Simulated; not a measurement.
# AlCu (Pm-3m), one atom moved over a plane

Method: DFT PBEsol, scalar-relativistic, plane waves, PAW. Cutoff 420 eV, Γ-centred 16×16×16 k-points, Gaussian smearing of 0.15 eV. No spin polarisation. Energies are free energies at this smearing, counted from the undisturbed cell; pressure is positive in compression.

The undisturbed cell (as given, not relaxed at this level; it stands at -4.8 GPa, and it needn't be the usual structure):

```yaml
crystal:
  lattice:
    - [2.99751, 0.00000, 0.00000]
    - [0.00000, 2.99751, 0.00000]
    - [0.00000, 0.00000, 2.99751]
  atoms:
    - { symbol: Al, position: [0.00000, 0.00000, 0.00000] }
    - { symbol: Cu, position: [0.50000, 0.50000, 0.50000] }
```

Atom 2 (Cu) is moved by p along (0.707, 0.707, 0.000) and q along (0.000, 0.000, 1.000) (Å), all else fixed. Points are written (p, q).

p was sampled at -0.300, -0.150, 0.000, 0.150, 0.300 and q at -0.300, -0.150, 0.000, 0.150, 0.300.

Task: Where on the computed points is the energy highest, and how high?

Result: At (-0.300, -0.300), (-0.300, 0.300), (0.300, -0.300), (0.300, 0.300): 0.41 eV/cell.

Task: Away from (0, 0), which computed point is lowest?

Result: (0.000, -0.150), (0.000, 0.150): 0.04 eV/cell.

The map, in eV/cell:

| p \ q | -0.300 | -0.150 | 0.000 | 0.150 | 0.300 |
| --- | --- | --- | --- | --- | --- |
| -0.300 | 0.41 | 0.24 | 0.18 | 0.24 | 0.41 |
| -0.150 | 0.22 | 0.09 | 0.04 | 0.09 | 0.22 |
| 0.000 | 0.17 | 0.04 | 0.00 | 0.04 | 0.17 |
| 0.150 | 0.22 | 0.09 | 0.04 | 0.09 | 0.22 |
| 0.300 | 0.41 | 0.24 | 0.18 | 0.24 | 0.41 |

Cost: 9 of the runs behind this (PBEsol single point; inputs of 2 atoms) took 7.9 to 34 s of wall time each (median 20 s), on one thread of AMD EPYC 7R43 (Zen 3) or Intel Xeon Platinum 8259CL (Skylake/Cascade Lake). Launch command: `dft run input.yaml --threads 1 --pin off --max-ram 2560MiB --backend cpu --events-out ev --progress --plain --runs-dir out`. The hosts were shared with other jobs. The program was a development build.
